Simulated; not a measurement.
**How much do the gradients of LiH2BrO depend on the method?**

Cell: a computed structure from the Materials Project (it need not be an observed phase).

```cif
data_LiH2BrO
_symmetry_space_group_name_H-M 'Cmcm'
_symmetry_Int_Tables_number 63
_cell_length_a 8.1283
_cell_length_b 8.2011
_cell_length_c 8.0465
_cell_angle_alpha 90.000
_cell_angle_beta 90.000
_cell_angle_gamma 90.000
loop_
_atom_site_label
_atom_site_type_symbol
_atom_site_symmetry_multiplicity
_atom_site_Wyckoff_symbol
_atom_site_fract_x
_atom_site_fract_y
_atom_site_fract_z
Li1 Li 4 a 0.0000 0.0000 0.0000
Li3 Li 4 c 0.5000 0.8172 0.2500
H H 16 h 0.4052 0.8046 0.9413
Br Br 8 g 0.2485 0.0288 0.2500
O O 8 f 0.5000 0.7553 0.0003
```

One atom of each set is listed; the run and its k-mesh use a cell of 20 atoms with edges of 5.77, 5.77, 8.05 Å.

First run. All values are calculated (DFT, PBE, plane waves and PAW, scalar-relativistic, 420 eV cutoff, Γ-centred 4×4×3 k-points, Fermi–Dirac smearing 0.02 eV), not measured.

| site | V_zz (10²¹ V/m²) | η |
| --- | --- | --- |
| Li1 | -0.20 | 0.02 |
| Li3 | -0.19 | 0.05 |
| H | 3.42 | 0.12 |
| Br | 2.26 | 0.75 |
| O | -13.63 | 0.75 |

Second run. The same atoms and settings, except that the functional is r2SCAN and the cutoff is 500 eV.

(1) What does the second run give?

Answers

(1) 

| site | V_zz | η | change of V_zz |
| --- | --- | --- | --- |
| Li1 | -0.20 | 0.03 | 0.00 |
| Li3 | -0.19 | 0.04 | 0.00 |
| H | 3.33 | 0.13 | -0.09 |
| Br | 2.09 | 0.69 | -0.17 |
| O | -14.09 | 0.75 | -0.46 |

The largest change of V_zz is on O, from -13.63 to -14.09. In per cent, |V_zz| changes by -2 on H, -7 on Br, +3 on O (all sites that start above 0.5).

With these PAW files V_zz is typically within 2 to 3 % of all-electron values, but misses above 10 % occur on Li. The lattice is static: at room temperature water may turn and average the couplings of its hydrogen.
For the second run: The largest force is 0.6 eV/Å, so the atoms aren't at the calculated equilibrium and relaxing them would move these values.

Cost: of two timed runs behind this (inputs of 20 atoms), the shorter took 15 s of wall time and the longer 36 s, on one thread of Arm Neoverse V2. Launch command: `dft run input.yaml --threads 1 --pin off --max-ram 2560MiB --backend cpu --events-out ev --progress --plain --runs-dir out`. The hosts were shared with other jobs. The program was a development build.
